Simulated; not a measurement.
# Ra: optical spectrum with r2SCAN+rVV10

Crystal: Ra.

```
CELL_PARAMETERS angstrom
4.80256 0.00000 0.00000
-1.60085 4.52789 0.00000
-1.60085 -2.26395 3.92127
ATOMIC_POSITIONS crystal
Ra 0.00000 0.00000 0.00000
```

The cell isn't the ideal one: volume scaled by 1.25.

```json
{
 "Program": "unnamed code",
 "Task": "optical spectrum",
 "Functional": "r2SCAN",
 "Dispersion": "rVV10",
 "Potentials or basis": "all-electron PAW datasets made for the crystal",
 "Cutoff": "290 eV (chosen from the basis error)",
 "k mesh": "7 × 7 × 7",
 "Occupations": "tetrahedron",
 "Spin": "collinear spin, random start",
 "Starting moments": "[0.23] μB",
 "Optics k mesh": "10 × 10 × 10",
 "Broadening": "0.15 eV"
}
```

* Band gap on the k mesh: none (metal or under the smearing width)
* Net moment: 0.00 μB per cell
* Absolute moment: 0.00 μB per cell

Levels at points of the mesh, in eV from the Fermi level:
Spin up:
| k point | band 8 | band 9 | band 10 | band 11 | band 12 | band 13 |
| --- | --- | --- | --- | --- | --- | --- |
| (0.00, 0.00, 0.00) | -13.30 | -13.30 | -3.05 | 2.22 | 2.22 | 2.22 |
Spin down:
```
           k point  band 6  band 7  band 8  band 9  band 10  band 11  band 12  band 13
(0.00, 0.00, 0.00)  -32.10  -13.30  -13.30  -13.30    -3.05     2.22     2.22     2.22
```

Dielectric function (mean over the directions given):
| energy (eV) | real part | imaginary part |
| --- | --- | --- |
| 0.30 | 55.26 | 40.04 |
| 0.70 | 9.55 | 33.16 |
| 1.20 | -4.75 | 16.14 |
| 1.70 | -8.73 | 14.54 |
| 2.10 | -4.13 | 4.87 |
| 2.60 | -3.22 | 3.29 |
| 3.10 | -1.92 | 1.64 |
| 3.60 | -1.27 | 2.55 |
| 4.00 | -0.95 | 0.66 |
| 4.50 | -0.52 | 0.70 |
| 5.00 | -0.01 | 0.59 |
| 5.40 | -0.16 | 0.88 |
| 5.90 | 0.34 | 0.75 |
| 6.40 | 0.19 | 0.64 |
| 6.90 | 0.29 | 0.13 |
| 7.30 | 0.61 | 0.15 |
| 7.80 | 0.75 | 0.08 |
| 8.30 | 0.84 | 0.10 |
| 8.80 | 0.98 | 0.04 |
| 9.20 | 1.07 | 0.03 |
| 9.70 | 1.18 | 0.03 |
| 10.20 | 1.27 | 0.02 |
| 10.60 | 1.36 | 0.01 |
| 11.10 | 1.47 | 0.01 |
| 11.60 | 1.60 | 0.01 |
| 12.10 | 1.74 | 0.01 |
| 12.50 | 1.90 | 0.01 |
| 13.00 | 2.21 | 0.01 |
| 13.50 | 2.96 | 0.31 |
| 14.00 | 3.56 | 1.81 |

Wall time 90 s on 1 thread of Intel(R) Xeon(R) Platinum 8375C CPU @ 2.90GHz (Ice Lake), on a shared host, peak memory 0.92 GiB.

Caveat: local fields are left out; the program warned that the printed levels may be off, so bands, gaps and densities of states are rough; spectra need much finer meshes, so this one isn't converged; independent-particle spectra lack excitons; the intraband (Drude) part of a metal's response may be missing; spin-orbit coupling is left out, which moves the levels of the heavy elements; the starting moments weren't kept.
